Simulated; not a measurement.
## Levels at Γ against strain in BAs

```yaml
crystal:
  lattice:
    - [0.00000, 2.38850, 2.38850]
    - [2.38850, 0.00000, 2.38850]
    - [2.38850, 2.38850, 0.00000]
  atoms:
    - { symbol: B, position: [0.00000, 0.00000, 0.00000] }
    - { symbol: As, position: [0.75000, 0.75000, 0.75000] }
```

Atoms are numbered in the order listed.

Conventional cell: a = 4.777 Å, b = 4.777 Å, c = 4.777 Å, α = 90.00°, β = 90.00°, γ = 90.00°. Around B (atom 1) lie 4 As at 2.07 Å. Around As (atom 2) lie 4 B at 2.07 Å.

The cell comes from COD entry 9008833, which wasn't checked; take it as a given geometry.

These are results of an electronic-structure code, DFT, LDA, all-electron LAPW, scalar-relativistic, not measurements.

The runs use a Γ-centred 15×15×15 k mesh, Fermi–Dirac smearing of 0.03 eV, basis error target 0.25 meV/atom, no spin polarisation.

The strain is applied along the Cartesian axes of the cell as listed (γ is the engineering shear, twice εxy = εyz = εzx). Fractional coordinates are held (clamped ions).

Only quantities that a quadratic follows smoothly over the whole series are listed; rougher ones are left out.

```
      γ  singlet less doublet of the top filled triplet at Γ (eV)
-0.0300                                                     0.034
-0.0100                                                     0.022
 0.0000                                                     0.000
 0.0100                                                    -0.033
 0.0200                                                    -0.077
 0.0300                                                    -0.132
```

(1) Fit the series and give the slopes at zero strain.

(2) One run, at γ = -0.0200, is withheld. Predict its row.

Results:

(1) Least-squares fits y = p0 + p1 x + p2 x² to the rows give singlet less doublet of the top filled triplet at Γ (eV): p1 = -2.76, p2 = -54. These are clamped-ion slopes; letting the atoms relax inside the sheared cell changes them.

(2) The fits give 0.034; the run gave 0.034.

Run times: 7 timed runs behind this (inputs of 2 atoms) took 22 to 97 s of wall time each (median 95 s), on one thread of Arm Neoverse V2 or Intel Xeon 6975P-C (Granite Rapids). Launch command: `dft run input.yaml --threads 1 --pin off --max-ram 3072MiB --backend cpu --events-out ev --progress --plain --runs-dir out`. The hosts were shared, so the times are rough. The program was a development build.
